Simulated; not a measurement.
## How MnRh answers to pressure

```yaml
crystal:
  lattice:
    - [3.02749, 0.00000, 0.00000]
    - [0.00000, 3.02749, 0.00000]
    - [0.00000, 0.00000, 3.02749]
  atoms:
    - { symbol: Mn, position: [0.00000, 0.00000, 0.00000] }
    - { symbol: Rh, position: [0.50000, 0.50000, 0.50000] }
```

Structure from Materials Project entry mp-417 (possibly hypothetical), not relaxed further.

Other magnetic orders may lie lower; this is the state that the run reached.

Computed with an electronic-structure code, DFT, PBE, all-electron LAPW, scalar-relativistic.

Settings: a Γ-centred 11×11×11 k mesh, Fermi–Dirac smearing of 0.05 eV, basis error target 1 meV/atom, spin-polarised from start moments Mn1 4, Rh2 1 μB.

The cell is scaled evenly with fractional coordinates held.

```tsv
V/V(cell)	P (GPa)	cell moment (μB)
0.9405	14.19	4.019
0.9700	7.05	4.044
1.0000	0.83	4.056
1.0300	-4.37	4.069
```

Task: From the rows at 0.9700 and 1.0300, what is the bulk modulus at the cell's volume?

Result: B = −ΔP/Δln V = −[(-4.37) − (7.05)]/0.06002 = 190.3 GPa.

In a magnetic metal the moment, and with it the modulus, depend on the k mesh by some per cent, and the slopes vary along the table.

Task: How does the moment scale with volume?

Result: dln M/dln V = ln(4.069/4.044)/0.06002 = 0.10: expansion raises it.

Task: Predict the row at V/V(cell) = 1.0600. How far is a linear estimate of P off?

Result: P = -8.66 GPa, moment 4.091 μB. The linear estimate P(cell) − B ln(V/V(cell)) = -10.26 GPa misses by 1.60 GPa, since the modulus falls on expansion.

Run times: 5 timed runs behind this (inputs of 2 atoms) took 14 to 34 s of wall time each (median 20 s), on one thread of AMD EPYC 9R45 (Zen 5). Launch command: `dft run input.yaml --threads 1 --pin off --max-ram 3072MiB --backend cpu --events-out ev --progress --plain --runs-dir out`. The hosts were shared with other jobs. The program was a development build.
